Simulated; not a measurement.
# A change and its effect: ScBi (Fm-3m)

```
CELL_PARAMETERS angstrom
0.00000 2.96998 2.96998
2.96998 0.00000 2.96998
2.96998 2.96998 0.00000
ATOMIC_POSITIONS crystal
Sc 0.50000 0.50000 0.50000
Bi 0.00000 0.00000 0.00000
```

The conventional cell has a = 5.940 Å, b = 5.940 Å, c = 5.940 Å, α = 90.00°, β = 90.00°, γ = 90.00°. Around Sc (atom 1) lie 6 Bi at 2.97 Å. Bi (atom 2) has 6 Sc at 2.97 Å as nearest neighbours.

Level of theory, where no other is named: PBEsol, PAW on the program's default frozen-core files (fitted under PBE), scalar-relativistic. k mesh 14×14×14, strains of ±0.003, Fermi-Dirac smearing of 0.100 eV, cutoff 420 eV. The cell was relaxed by PAW under this functional, which moved its volume by -4 % from the database entry's. The structure is one entry of a database and needn't be the stable phase.

With these settings the run gives C11 = 148.8, C44 = 19.9 GPa and B_V = 64.5 GPa (relaxed ions).

Question: The run is repeated in the same cell with scf.convergence.dr2_threshold from its default to 0.0001. What moves, and by how much?

Answer: C11: -2.39 %; C44: -0.19 %; B_V: -0.61 %. These settings are too loose or unsuited for a converged value.

Known limits: frozen-core PAW files fitted under PBE, their cores solved anew for the functional of the run; responses of metals move with mesh and smearing; no spin-orbit coupling on heavy atoms; the softest shear constant rests on one k mesh, and a soft shear can herald a distortion on cooling.

Time and hardware: of two timed runs behind this (inputs of 2 atoms), the shorter needed 50 s of wall time and the longer 71 s, on one thread of Arm Neoverse V1. Of these: PBEsol elastic-constant run, 71 s. Launch command: `dft run input.yaml --threads 1 --pin off --max-ram 2560MiB --backend cpu --events-out ev --progress --plain --runs-dir out`. The hosts were shared with other jobs. The program was a development build.
